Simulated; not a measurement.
Calculated ¹¹⁵In nuclear quadrupole resonance for Li3In2P3O12

Cell: a computed structure from the Materials Project (it need not be an observed phase), taken as it stands.

Space group R-3:H (No. 148); a = 8.5104, c = 23.2300 Å, γ = 120.00°.

```csv
site,Wyckoff,site symmetry,x,y,z
Li,18f,1,0.3521,0.3078,0.3802
In7,6c,3.,0.0000,0.0000,0.6543
In9,6c,3.,0.0000,0.0000,0.1460
P,18f,1,0.9644,0.6302,0.5844
O17,18f,1,0.8278,0.2676,0.4212
O21,18f,1,0.3391,0.8732,0.4699
O27,18f,1,0.9017,0.7444,0.3014
O33,18f,1,0.1381,0.8976,0.3964
```

One atom of each set is listed; the run and its k-mesh use a cell of 40 atoms with edges of 9.17, 9.17, 9.17 Å.

The numbers come from a DFT calculation (PBE, plane waves and PAW, scalar-relativistic, 420 eV cutoff, Γ-centred 3×3×3 k-points, Fermi–Dirac smearing 0.02 eV).

¹¹⁵In: I = 9/2, Q = 772.0 mb (year-2017 value). Static lattice, zero field.

**Question.** At which frequencies do the ¹¹⁵In NQR lines lie?

**Answer.** For I = 9/2 and η = 0 the lines are |C_Q|/24 times 1, 2, 3 and 4; η shifts the lowest up most.

```
site  atoms  V_zz (10²¹ V/m²)  C_Q (MHz)     η  line frequencies (MHz)
 In7      2              4.46       83.2  0.00  3.47, 6.94, 10.4, 13.9
 In9      2             -2.38      -44.5  0.00  1.85, 3.71, 5.56, 7.41
```

**Question.** And for ¹¹³In (I = 9/2, Q = 761.0 mb) on In7?

**Answer.** C_Q scales with Q to 82.0 MHz, with lines at 3.42, 6.84, 10.3, 13.7 MHz.

An axis of threefold or higher order runs through In7 and In9, so V_zz lies along it and η is zero.

At this cell the PBE pressure is 7 GPa, so with PBE the cell would grow if it were relaxed. The entry's cell may itself be off. The largest force is 0.8 eV/Å, so the atoms aren't at the calculated equilibrium and relaxing them would move these values. Without spin–orbit coupling (the program notes it for In) the gradients can shift by some per cent, and by up to a factor of two, as the program warns.

The run took 67 s of wall time (67 s of CPU time) and 1.1 GiB at its peak, on 1 thread of Arm Neoverse V2 (aarch64; 8 cores open to the job, memory cap 2.5 GiB, no GPU), a shared host with a load of 0.3 a core.
